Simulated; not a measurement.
Here is a calculation.

File input.yaml:

```yaml
crystal:
  lattice:
    - [0.0, 2.23455, 2.23455]
    - [2.23455, 0.0, 2.23455]
    - [2.23455, 2.23455, 0.0]
  atoms:
    - { symbol: Nb, position: [0.0, 0.0, 0.0] }
    - { symbol: C, position: [0.5, 0.5, 0.5] }
kpoints:
  mp_grid: { grid: [10, 10, 10] }
scf:
  occupations: { method: fermi_dirac, width: 0.05 }
hamiltonian:
  xc: pbesol
  pseudopotentials: { kind: all_electron, lapw: { basis_error: 0.001 } }
output:
  forces: true
  stress: true
relax:
  f_tol: 0.01
  max_steps: 60
  cell: { p_target: 10 }
```

Potentials or basis: all-electron LAPW, scalar-relativistic.

The run is started by

```bash
$ dft run input.yaml --threads 1 --pin off --max-ram 3072MiB --backend cpu --events-out ev --progress --plain --runs-dir out
```

(1) Estimate the relaxed volume.

(2) What does it give for the relaxed cell?

(3) Estimate the space group after relaxing (to 0.05 Å).

Results:

(1) 10.69 Å³/atom.

(2) a = 3.116 Å, b = 3.116 Å, c = 3.116 Å, α = 60.00°, β = 60.00°, γ = 60.00°.

(3) Fm-3m (No. 225).

Run time: the PBEsol cell relaxation behind this (2 atoms in its input) took 18 s (wall time) on one thread of Intel Xeon Platinum 8488C (Sapphire Rapids), with a peak memory of 0.36 GiB. The host was shared with other jobs. The program was a development build.
